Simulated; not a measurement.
# Lattice dynamics at Γ of RuAs2 (Pnnm)

Perturbation theory with PBEsol in a plane-wave code on the PBEsol cell, ground state and force constants on a 4×4×8 mesh. Calculated for a static, non-magnetic cell.

Space group Pnnm (No. 58), orthorhombic; conventional cell a = 5.427 Å, b = 6.167 Å, c = 2.965 Å, 16.54 Å³ an atom. Around As lie 3 Ru at 2.43–2.47 Å and 1 As at 2.49 Å; around Ru lie 6 As at 2.43–2.47 Å.

```
As Ru
1.0
     5.42702    0.00000    0.00000
     0.00000    6.16696    0.00000
     0.00000    0.00000    2.96504
As Ru
4 2
Cartesian
  1.7872 5.3341 1.4825
  3.6398 0.8329 1.4825
  0.9263 2.2506 0.0000
  4.5008 3.9164 0.0000
  2.7135 3.0835 1.4825
  0.0000 0.0000 0.0000
```

Optical modes without the longitudinal term:
```csv
ω (cm⁻¹),degeneracy,"IR intensity, summed over the level ((D/Å)²/amu)"
129,1,0.00
146,1,0.00
148,1,3.54
154,1,0.00
166,1,4.11
189,1,0.00
204,1,37.11
220,1,5.51
227,1,2.07
248,1,0.00
255,1,0.00
269,1,25.23
272,1,0.00
288,1,17.47
305,1,0.00
```

All optical modes at Γ are real, from 129 to 305 cm⁻¹ without the longitudinal term; this says nothing of other wave vectors. With the long-range field the highest mode reaches 315 cm⁻¹. By the program's warning the force constants, and with them frequencies and ε⁰, aren't converged on this mesh. Of the real levels 7 are infrared active, the strongest at 204 cm⁻¹.

The clamped-ion dielectric constant comes out as 22.31, 27.46 and 18.05 along x, y and z. With the ions relaxed, ε⁰ is 33.9, 37.9 and 37.3 along x, y and z. Born charges, averaged over directions: As +3.20, Ru -6.40 e.

For comparison, on the r2SCAN cell the mean ε∞ is 19.77 with r2SCAN (ground state on 4×4×8; least gap 0.57 eV), 22.88 with PBE (ground state on 4×4×8; least gap 0.43 eV).

Spin-orbit coupling is left out.

Time and hardware: 8 timed runs behind this took 15 s to 5 min of wall time each (median 43 s), on 2 threads of AMD EPYC 7R13 (Zen 3). Of these: PBE band structure (6 atoms), 15 s; r2SCAN single point (6 atoms), 17 s; PBE relaxation (6 atoms), 25 s; PBEsol relaxation (6 atoms), 31 s; r2SCAN relaxation (6 atoms), 56 s; PBEsol phonon run, 4.7 min. This isn't a like-for-like benchmark. The hosts were shared, so the times are rough. The program was a development build.
